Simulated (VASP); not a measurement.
# Deformation potentials for 7 compounds in the wurtzite structure

PBE, strained cells, VASP 6.6.1. Relative volume step: 0.01. Cutoff, mesh and other numerical settings are chosen for each system.

| System | Gap against ln V (eV) | Direct gap at Γ against ln V (eV) | Gap under pressure, all axes scaled alike (meV/GPa) | Gap on the mesh run (eV) |
|---|---|---|---|---|
| AlN | -8.66 | -8.66 | 44.2 | 4.060 |
| GaN | -6.70 | -6.70 | 39.0 | 1.717 |
| ZnO | -1.49 | -1.49 | 11.5 | 0.721 |
| LiF | -5.15 | -5.15 | 95.0 | 7.629 |
| SiC | 1.76 | -8.33 | -8.2 | 2.303 |
| ZnS | -4.49 | -4.49 | 64.7 | 2.084 |
| CdSe | -2.21 | -2.21 | 48.1 | 0.545 |

Limits: Not each of these compounds or elements is stable in this structure.

## Input for ZnO

INCAR.step1:
```
SYSTEM = ZnO
PREC = Accurate
ENCUT = 600
EDIFF = 1E-7
ISMEAR = 0
SIGMA = 0.05
ALGO = Normal
LREAL = .False.
LASPH = .True.
NELM = 100
LWAVE = .False.
LCHARG = .False.
IBRION = 2
NSW = 30
ISIF = 3
EDIFFG = -0.005
KPAR = 4
```

INCAR.step2, as INCAR.step1 but for:
```
- ENCUT = 600
- EDIFF = 1E-7
- NSW = 30
- ISIF = 3
+ ENCUT = 640
+ EDIFF = 1E-6
+ NSW = 15
```

KPOINTS.step1:
```
k-points
0
Gamma
  8 8 5
```

KPOINTS.step2:
```
Automatic mesh
0
Gamma
  12 12 7
  0 0 0
```

POSCAR.step1:
```
ZnO
1.0
    3.2493080000      0.0000000000      0.0000000000
   -1.6246540000      2.8139832700      0.0000000000
    0.0000000000      0.0000000000      5.2057090000
Zn O
2 2
Direct
    0.6666666700      0.3333333300      0.0000000000
    0.3333333300      0.6666666700      0.5000000000
    0.3333333300      0.6666666700      0.8790100000
    0.6666666700      0.3333333300      0.3790100000
```

POSCAR.step2:
```
ZnO
1.0
    3.2861331942      0.0000000000      0.0000000000
   -1.6430665971      2.8458748236      0.0000000000
    0.0000000000      0.0000000000      5.3024725588
Zn O
2 2
Direct
    0.6666666700      0.3333333300      0.9999368280
    0.3333333300      0.6666666700      0.4999368280
    0.3333333300      0.6666666700      0.8790731720
    0.6666666700      0.3333333300      0.3790731720
```

POSCAR.step3:
```
ZnO
1.0
    3.2970506604      0.0000000000      0.0000000000
   -1.6485253302      2.8553296267      0.0000000000
    0.0000000000      0.0000000000      5.3200888761
Zn O
2 2
Direct
    0.6666666700      0.3333333300      0.9999368280
    0.3333333300      0.6666666700      0.4999368280
    0.3333333300      0.6666666700      0.8790731720
    0.6666666700      0.3333333300      0.3790731720
```

POSCAR.step4:
```
ZnO
1.0
    3.2751427001      0.0000000000      0.0000000000
   -1.6375713500      2.8363567765      0.0000000000
    0.0000000000      0.0000000000      5.2847384044
Zn O
2 2
Direct
    0.6666666700      0.3333333300      0.9999368280
    0.3333333300      0.6666666700      0.4999368280
    0.3333333300      0.6666666700      0.8790731720
    0.6666666700      0.3333333300      0.3790731720
```

Commands (each step's output is kept before the next begins):
```
cat potpaw_PBE.64/Zn/POTCAR potpaw_PBE.64/O/POTCAR > POTCAR
cp INCAR.step1 INCAR
cp KPOINTS.step1 KPOINTS
cp POSCAR.step1 POSCAR
mpirun -np 4 vasp_std > vasp.out
rm WAVECAR CHG
cp INCAR.step2 INCAR
cp KPOINTS.step2 KPOINTS
cp POSCAR.step2 POSCAR
mpirun -np 4 vasp_std > vasp.out
rm WAVECAR CHG
cp POSCAR.step3 POSCAR
mpirun -np 4 vasp_std > vasp.out
rm WAVECAR CHG
cp POSCAR.step4 POSCAR
mpirun -np 4 vasp_std > vasp.out
```

Cost: 7 timed runs behind this (inputs of 4 atoms) needed 46 s to 4.6 min of wall time each (median 1.8 min), on 4 to 8 MPI ranks of various AMD EPYC and Intel Xeon processors. The hosts were shared, so the times are rough.
